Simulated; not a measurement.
Bulk crystal (Te$_{2}$Au) after relaxation:

```yaml
crystal:
  lattice:
    - [3.60886, -2.08381, 0.00193]
    - [3.60886, 2.08381, 0.00193]
    - [-0.00083, 0.00000, 5.08529]
  atoms:
    - { symbol: Te, position: [0.66712, 0.66712, 0.70819] }
    - { symbol: Te, position: [0.33288, 0.33288, 0.29181] }
    - { symbol: Au, position: [0.00000, 0.00000, 0.00000] }
```

Miller indices refer to the conventional cell of C2/m (No. 12), a = 7.218 Å, b = 4.168 Å, c = 5.085 Å, α = 90.00°, β = 90.02°, γ = 90.00°.

Consider the (001) slab of 6 planes, 8.1 Å thick with 15 Å of vacuum as cut; outer planes Te (top) and Te (bottom), all atoms relaxed.

Theory: DFT PBE+D3(BJ), scalar-relativistic, plane waves, PAW. Plane waves to 420 eV, a k mesh through Γ of 9×9×1 on the computed 6-atom cell and Gaussian smearing (0.10 eV); no spin polarisation. The cell repeats along c with a dipole correction in the vacuum.

The slab's inner planes relax by over 3 % too, so it holds no bulk-like region.

**Question.** Estimate the surface energy (mean of both faces).

**Answer.** 0.63 J/m².

**Question.** Predict the work function.

**Answer.** 4.96 eV.

**Question.** The top two planes lie 1.484 Å apart in the bulk. How does relaxation change this?

**Answer.** The spacing becomes 1.409 Å (-5.1 %).

With no bulk-like middle, the error of these values can't be bounded.

Spin-orbit coupling is left out, which matters for the bands of heavy elements.

γ = (E_slab − N·E_bulk)/2A = 1.179 eV / (2 × 15.04 Å²) = 39.2 meV/Å² = 0.63 J/m², with N = 6 atoms. The top two spacings change in opposite senses (-5.1 and +3.5 %).

Wall times, where recorded: PBE+D3(BJ) single point (2 runs, 3 to 6 atoms), 7.9 to 31 s each; PBE+D3(BJ) relaxation (6 atoms), 2 min; PBE+D3(BJ) cell relaxation (3 atoms), 3.2 min. They ran on 2 threads of Arm Neoverse V2. Launch command: `dft run input.yaml --threads 2 --pin off --max-ram 5632MiB --backend cpu --events-out ev --progress --plain --runs-dir out`. This isn't a like-for-like benchmark. The hosts were shared with other jobs. The program was a development build.
